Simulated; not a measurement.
## Permittivity against band gap in insulators

Plane-wave DFT, PBEsol, scalar-relativistic PAW potentials, cutoff 420 eV, no spin-orbit coupling; no spin polarisation. Relaxed crystals; ε∞, Born charges and zone-centre modes by linear response, the static permittivity ε0 as ε∞ plus the sum over polar modes (harmonic, 0 K, means of the diagonal; stability checked at Γ only), gaps on the k mesh. A strong mode gives over 5 % of ε0 − ε∞.

| crystal | k mesh | gap (eV) | ε∞ | largest Born charge (e) | lowest strong polar mode (cm⁻¹) |
| --- | --- | --- | --- | --- | --- |
| HfO₂ (P2_1/c) | 6×6×6 | 3.97 | 4.95 | 5.15 | 227 |
| CaF₂ (Fm-3m) | 8×8×8 | 7.25 | 2.32 | 2.38 | 249 |
| Li₂CO₃ (C2/c) | 6×6×4 | 5.08 | 2.44 | 2.04 | 134 |
| Al₂O₃ (R-3c) | 6×6×6 | 6.03 | 3.28 | 2.97 | 383 |
| Ta₂O₅ (C2/c) | 6×6×4 | 3.18 | 5.66 | 7.21 | 194 |
| CaWO₄ (I4_1/a) | 6×6×6 | 4.09 | 3.93 | 4.60 | 134 |

Problem. Order these by static permittivity, and say what decides it.

Solution. Ta₂O₅ (C2/c) 32.5, HfO₂ (P2_1/c) 18.2, CaWO₄ (I4_1/a) 11.5, Al₂O₃ (R-3c) 10.4, CaF₂ (Fm-3m) 8.1, Li₂CO₃ (C2/c) 5.5. The lattice part ε0 − ε∞ is a sum over polar modes of terms that go as (mode charge)²/(Mω² V), with M the moving mass and V the cell volume. Mω² is the mode's spring constant, so weak springs, large Born charges and dense packing raise it. It is largest in Ta₂O₅ (C2/c) (26.8), although Li₂CO₃ (C2/c) has the lowest strong polar mode: the modes near it give only 20 % of that crystal's lattice part, and charges and cell volume count as much as frequency.

Problem. How thick may each film be at an equivalent oxide thickness of 1 nm, and which holds back direct tunnelling best?

Solution. A film of permittivity κ = ε0 and thickness t has the capacitance of SiO₂ (κ = 3.9) of thickness t × 3.9/κ, so t = κ/3.9 nm: HfO₂ (P2_1/c) 4.7 nm, CaF₂ (Fm-3m) 2.1 nm, Li₂CO₃ (C2/c) 1.4 nm, Al₂O₃ (R-3c) 2.7 nm, Ta₂O₅ (C2/c) 8.3 nm, CaWO₄ (I4_1/a) 2.9 nm. The tunnelling current falls as exp(−2t√(2m*Φ)/ħ), so at fixed capacitance the exponent goes as κ√(m*Φ). Band offsets and tunnelling masses weren't computed; with a barrier in proportion to the gap and equal masses the measure is κ√E_g: Ta₂O₅ (C2/c) 58, HfO₂ (P2_1/c) 36, Al₂O₃ (R-3c) 26, CaWO₄ (I4_1/a) 23, CaF₂ (Fm-3m) 22, Li₂CO₃ (C2/c) 12. By it Ta₂O₅ (C2/c) leads, with the highest κ too. A real choice also needs offsets of over 1 eV to both bands of the channel, stability against it, and few traps; Kohn–Sham gaps are too small and ε∞ somewhat too large, and films are often amorphous or of another phase. Values over 25 (Ta₂O₅ (C2/c)) rest on soft modes, whose harmonic frequency hangs on volume and functional, and can be off by tens of per cent or more; films over some 5 nm leak through traps and over the barrier rather than by direct tunnelling, and let the drain field fringe into a short channel. Compounds of Li, Na, K, Rb or Cs are ruled out in practice, since their ions drift in the gate field and shift the threshold.

Cost: about 200 core-minutes for the runs cited, on Arm Neoverse V1, Intel Xeon Platinum 8488C (Sapphire Rapids), Intel Xeon Processor @ 2.50GHz (Skylake/Cascade Lake) and other processors (shared hosts).